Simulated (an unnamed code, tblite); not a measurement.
## A script for SrHfO3 (GFN2-xTB)

These are simulated results from tblite 0.8.0, not measurements. The cell began as a measured structure and was relaxed with r2SCAN in plane waves (unnamed code). All runs are without spin polarisation.

The symmetry is Pm-3m (No. 221, cubic); conventional cell a = 4.118 Å, 13.97 Å³ an atom. Around Sr lie 12 O at 2.91 Å; around Hf lie 6 O at 2.06 Å; around O lie 2 Hf at 2.06 Å and 4 Sr at 2.91 Å.

tblite solves periodic systems at the zone centre alone, so the script builds a cluster of 2×2×2 conventional cells (40 atoms), which folds in a coarse mesh of k points.

The script, run.py:

```python
import json
from ase import Atoms
from ase.build import make_supercell
from ase.units import Bohr, GPa, Hartree
from tblite.interface import Calculator

atoms = Atoms(['Sr', 'Hf', 'O', 'O', 'O'],
              cell=[[4.11806157, 0.0, 0.0], [0.0, 4.11806157, 0.0], [0.0, 0.0, 4.11806157]],
              scaled_positions=[[0.5, 0.5, 0.5], [0.0, 0.0, 0.0], [0.5, 0.0, 0.0], [0.0, 0.5, 0.0], [0.0, 0.0, 0.5]],
              pbc=True)
cluster = make_supercell(atoms, [[2, 0, 0], [0, 2, 0], [0, 0, 2]])
calc = Calculator('GFN2-xTB', cluster.numbers, cluster.positions / Bohr, lattice=cluster.cell[:] / Bohr, periodic=cluster.pbc)
calc.set('temperature', 0.02 / Hartree)
calc.set('max-iter', 150)
res = calc.singlepoint()
levels = res.get('orbital-energies') * Hartree
nv = round(res.get('orbital-occupations').sum() / 2)
cells = len(cluster) // len(atoms)
out = {'energy_per_cell': res.get('energy') * Hartree / cells, 'homo': levels[nv - 1], 'lumo': levels[nv],
       'stress': (-res.get('virial') * Hartree / cluster.get_volume() / GPa).tolist(), 'charges': res.get('charges')[:len(atoms)].tolist(), 'electrons': 2 * nv / cells}
json.dump(out, open('results.json', 'w'))
for key, value in out.items():
    print(key, value)
```

Command: `python run.py`.

What it printed:

```
------------------------------------------------------------
  cycle        total energy    energy error   density error
------------------------------------------------------------
      1     -104.7417427540  -1.0488247E+02   5.5116163E-01
      2     -114.3687988051  -9.6270561E+00   1.4550492E-01
      3     -112.4114048523   1.9573940E+00   1.4299708E-01
      4     -114.0389947059  -1.6275899E+00   9.1562893E-02
      5     -115.1089524616  -1.0699578E+00   3.7250097E-02
      6     -115.1349866817  -2.6034220E-02   2.3498370E-02
      7     -115.0845789292   5.0407753E-02   2.9528141E-02
      8     -115.1035848690  -1.9005940E-02   2.4973390E-02
      9     -115.1361657937  -3.2580925E-02   1.3133027E-02
     10     -115.1462038811  -1.0038087E-02   6.0135127E-03
     11     -115.1483614099  -2.1575288E-03   1.4588722E-03
     12     -115.1484496192  -8.8209304E-05   9.2404577E-04
     13     -115.1484742296  -2.4610455E-05   5.7209538E-04
     14     -115.1484741611   6.8516059E-08   4.4406708E-04
     15     -115.1484744423  -2.8121011E-07   2.5403385E-04
     16     -115.1484749810  -5.3865112E-07   2.3755264E-04
     17     -115.1484742315   7.4944059E-07   2.5829784E-04
     18     -115.1484727900   1.4415613E-06   2.6198530E-04
     19     -115.1484739036  -1.1136280E-06   2.2401428E-04
     20     -115.1484755028  -1.5991796E-06   1.6964972E-04
     21     -115.1484769988  -1.4960290E-06   9.7451851E-05
     22     -115.1484774365  -4.3768888E-07   6.2661842E-05
     23     -115.1484776587  -2.2221482E-07   2.9386111E-05
     24     -115.1484776965  -3.7822062E-08   1.9061357E-05
------------------------------------------------------------

energy_per_cell -391.6687095897826
homo -12.834961775004953
lumo -12.834961775004723
stress [[-7.3205290945490775, -1.1253748033111203e-06, -1.12537467355618e-06], [-1.1253748036160117e-06, -7.320529094541207, -1.1253749261760178e-06], [-1.1253746735126724e-06, -1.1253749263608097e-06, -7.320529094546942]]
charges [0.5223648407495994, 1.1956734221113368, -0.5727191258101973, -0.5727191483309884, -0.5727191397907414]
electrons 24.0
```

The cycle table is in hartree for the whole cluster, and the lines after it are in eV (the energy for one cell). The printed stress is in GPa and positive in compression, and the pressure is its mean diagonal.

GFN2-xTB gives no gap at the points read. On the same cell, plane-wave PBE (unnamed code, 6×6×6 k points and the special points) gives a gap of 3.82 eV and r2SCAN a gap of 4.37 eV; on shared hosts these took about 3.6 and 8.7 core-seconds on the 5-atom cell. Spin-orbit coupling, left out in all these runs, can cut or reorder the gap by tenths of an eV, up to about 1 eV with Pb or Bi. This method closes a gap that PBE finds, a failure in kind.

The same script was run on cells scaled at fixed shape and fractional coordinates:

```tsv
volume (Å³/atom)	energy (meV/atom)	pressure (GPa, positive in compression)	gap (eV)
12.29	-53.0	-2.11	0.00
13.13	-33.3	-5.22	0.00
13.97	0.0	-7.32	0.00
14.81	41.6	-8.61	0.00
15.64	89.1	-9.49	0.00
```

The minimum lies beyond the smallest of these volumes.

xTB was fitted mostly to molecules, and a small cluster samples few k points, so gaps, pressures and kinks along a curve can be far from a solid's.

The runs are scalar-relativistic, without spin-orbit coupling.
